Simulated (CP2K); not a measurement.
MgSiP2:

```
P Si Mg
1.0
     6.46855    0.00000    0.00000
     1.40871    6.31330    0.00000
    -3.93863   -3.15665    4.04536
P Si Mg
4 2 2
Direct
  0.14500 0.62500 0.02000
  0.87500 0.85500 0.48000
  0.60500 0.12500 0.98000
  0.37500 0.39500 0.52000
  0.75000 0.25000 0.50000
  0.00000 0.00000 0.00000
  0.25000 0.75000 0.50000
  0.50000 0.50000 0.00000
```

Program: CP2K 2026.2. Alike in all runs: task band structure; no spin polarisation; cell as given; k mesh 7 × 7 × 7.

**Question.** Order these runs on this cell by their band gap on the k mesh, lowest first.
A. level TB-mBJ; potentials or basis POTENTIAL_UZH P GTH-PBE-q5, Si GTH-PBE-q4, Mg GTH-PBE-q10; TZVP-MOLOPT-PBE-GTH basis; smearing fermi-dirac 0.01 eV; EPS_DEFAULT 1.0E-10; NGRIDS 4; points a segment of the path (NPOINTS) 6; bands added on the path 2
B. level r2SCAN; potentials or basis POTENTIAL_UZH P GTH-SCAN-q5, Si GTH-SCAN-q4, Mg GTH-SCAN-q10; TZVP-MOLOPT-SCAN-GTH basis; smearing fermi-dirac 0.0259 eV; EPS_DEFAULT 1.0E-10; NGRIDS 5; points a segment of the path (NPOINTS) 6; bands added on the path 4
C. level PBEsol; potentials or basis POTENTIAL_UZH P GTH-PBE-q5, Si GTH-PBE-q4, Mg GTH-PBE-q10; TZVP-MOLOPT-PBE-GTH basis; smearing fermi-dirac 0.0259 eV; EPS_DEFAULT 1.0E-9; NGRIDS 5; points a segment of the path (NPOINTS) 8; bands added on the path 4

**Answer.** C (0.69 eV), B (1.00 eV), A (1.20 eV).

Caveats: the basis of atomic orbitals isn't converged, which shifts pressures, moduli and gaps; this is a model potential without an energy functional, so only levels have meaning (some runs); forces of over 1 eV/Å show positions far from the minimum, so gaps and moduli don't describe the material at rest (some runs).

Runs at the PBE level aren't shown here.

Wall-clock times with 8 atoms in the input: PBEsol band structure, 63 s; r2SCAN band structure, 2.5 min; TB-mBJ band structure, 7 min. They ran on 3 MPI ranks of Intel Xeon Platinum 8375C (Ice Lake). Launch command: `OMP_NUM_THREADS=1 mpirun -n 3 cp2k.psmp -i mgsip2_bands.inp -o mgsip2_bands.out`. The times give a sense of scale, and aren't a controlled comparison. The hosts were shared, so the times are rough.
